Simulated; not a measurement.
**Trial inputs on NbInSe2**

The reference input for the program (plane-wave DFT with PAW):

```yaml
crystal:
  lattice:
    - [3.4598176365, 0.0, 0.0]
    - [-1.7299088183, 2.9962899657, 0.0]
    - [0.0, 0.0, 9.30756995]
  atoms:
    - { symbol: Nb, position: [0.0, 0.0, 0.5] }
    - { symbol: In, position: [0.66666667, 0.33333333, 0.0] }
    - { symbol: Se, position: [0.66666667, 0.33333333, 0.6790285] }
    - { symbol: Se, position: [0.66666667, 0.33333333, 0.3209715] }
basis:
  ecutwfc: 420
kpoints:
  mp_grid: { grid: [6, 6, 2] }
hamiltonian:
  xc: pbe
scf:
  occupations: { method: gaussian, width: 0.1 }
output:
  forces: true
  stress: true
  eigenvalues: true
```

Command:

```bash
dft run input.yaml --threads 1 --pin off --max-ram 1331MiB --backend cpu --events-out ev --progress --plain --runs-dir out
```

The run converges in 7 SCF iterations on 14 irreducible k-points: pressure 0.23 GPa, largest force 0.006 eV/Å, no gap.

Settings here are deliberately varied, not converged. Each trial's input is given as a difference from the reference's; energies are extrapolated to zero smearing where there is one, and pressure is positive in compression.

Question: Trial 1:

```diff
 basis:
+  ecutrho_ratio: 8
```

What happens?

Answer: The run converges in 7 SCF iterations on 14 irreducible k-points: energy 0.01 meV per atom above the reference, pressure 0.23 GPa, largest force 0.006 eV/Å, no gap.

Question: Trial 2 (origin moved):

```diff
 crystal:
   atoms:
-    - { symbol: Nb, position: [0.0, 0.0, 0.5] }
-    - { symbol: In, position: [0.66666667, 0.33333333, 0.0] }
-    - { symbol: Se, position: [0.66666667, 0.33333333, 0.6790285] }
-    - { symbol: Se, position: [0.66666667, 0.33333333, 0.3209715] }
+    - { symbol: Nb, position: [0.141, 0.551, 0.5] }
+    - { symbol: In, position: [0.8076666667, 0.8843333333, 0.0] }
+    - { symbol: Se, position: [0.8076666667, 0.8843333333, 0.6790285] }
+    - { symbol: Se, position: [0.8076666667, 0.8843333333, 0.3209715] }
 basis:
-  ecutwfc: 420
+  ecutwfc: 250
+  ecutrho_ratio: 6
 kpoints:
-  mp_grid: { grid: [6, 6, 2] }
+  mp_grid: { grid: [3, 3, 1] }
 hamiltonian:
-  xc: pbe
+  xc: pbesol
+  dispersion: d3bjatm
 scf:
-  occupations: { method: gaussian, width: 0.1 }
+  occupations: { method: cold, width: 0.069 }
+  mixing: { beta: 0.11, preconditioner: local_kerker, q_tf: 0.75 }
+  initial_density: { chi_scale: 0, normalization: atom }
+  max_iter: 63
```

What does the program give?

Answer: The run converges in 11 SCF iterations on 3 irreducible k-points: pressure -5.68 GPa (unreliable at so low a cutoff), largest force 0.589 eV/Å (unreliable too), no gap. It warns that the cutoff lies under the recommended one, 420 eV for these potentials.

Question: Trial 3:

```diff
 crystal:
   lattice:
-    - [3.4598176365, 0.0, 0.0]
-    - [-1.7299088183, 2.9962899657, 0.0]
-    - [0.0, 0.0, 9.30756995]
+    - [3.5723954726, -0.0667313535, 0.1037442636]
+    - [-1.8439887837, 3.2336134673, -0.0883691922]
+    - [0.2790918747, -0.1133731871, 8.9382523009]
 basis:
-  ecutwfc: 420
+  ecutwfc: high
 scf:
-  occupations: { method: gaussian, width: 0.1 }
+  occupations: { method: tetrahedron_uncorrected }
+  mixing: { algorithm: anderson, preconditioner: kerker }
+  initial_density: { chi_scale: 0, normalization: atom }
+  max_iter: 71
```

What happens?

Answer: The program refuses the input:

```text
Error: YAML parse error: error: line 12 column 12: expected `<number> [<unit>]`, got `high`
```